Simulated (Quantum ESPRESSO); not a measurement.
## TlBiTe2 under changes of volume

One of the cells (34.186 Å³/atom); the others are scaled copies at fixed shape and fractional positions:

```
Bi Tl Te
1.0
     2.26333    1.30673    7.70588
    -2.26333    1.30673    7.70588
     0.00000   -2.61347    7.70588
Bi Tl Te
1 1 2
Direct
  0.50000 0.50000 0.50000
  0.00000 0.00000 0.00000
  0.25000 0.25000 0.25000
  0.75000 0.75000 0.75000
```

* Program: Quantum ESPRESSO 7.5
* Functional: PBEsol
* Potentials or basis: PseudoDojo 0.4.1 SR PBEsol standard
* Cutoff: 1088 eV
* Density cutoff: 4354 eV
* k mesh: 7 × 7 × 7
* Occupations: fermi-dirac, width 0.05 eV
* Spin: no spin polarisation

| volume (Å³/atom) | energy over the lowest point (meV/atom) | pressure (GPa) | gap on the mesh (eV) |
| --- | --- | --- | --- |
| 32.135 | 1.99 | 1.0 | 0.12 |
| 32.819 | 0.00 | 0.0 | 0.17 |
| 33.502 | 2.05 | -0.9 | 0.23 |
| 34.186 | 7.70 | -1.7 | 0.27 |
| 34.870 | 16.53 | -2.4 | 0.32 |
| 35.553 | ? | ? | ? |
| 36.237 | 42.35 | -3.6 | 0.39 |

Q: What does the run at 35.553 Å³/atom give?

A: Energy over the lowest point 28.19 meV/atom; pressure -3.1 GPa; gap on the mesh 0.36 eV.

Worked out: A Birch-Murnaghan fit of order 3 (a polynomial in V^(-2/3)) to the other rows has its minimum at 32.80 Å³/atom with B0 = V·E''(V) = 46 GPa and B' = 4.7 at fixed shape and positions, which overstates the stiffness. It gives 28.18 meV/atom at 35.553 Å³/atom, against the run's 28.19, and -dE/dV = -3.0 GPa, against -3.1. A parabola through the other rows of the gap, of slope 1.93 eV per unit of ln V there, gives 0.36 eV, against the run's 0.36.

Energies are extrapolated to zero smearing.

Caveats: spin-orbit coupling is left out, which as a rule narrows the gap of such compounds by several tenths of an eV; an odd mesh through Γ misses points on the zone boundary, where band edges often lie.

Run times: 7 timed runs behind this (PBEsol single point; inputs of 4 atoms) took 5.1 to 6.2 min of wall time each (median 5.5 min), on 2 MPI ranks of Intel Xeon Platinum 8488C (Sapphire Rapids). Launch command: `OMP_NUM_THREADS=1 mpirun -n 2 pw.x -nk 2 -in pw.in > pw.out`. The hosts were shared with other jobs, which can slow a run.
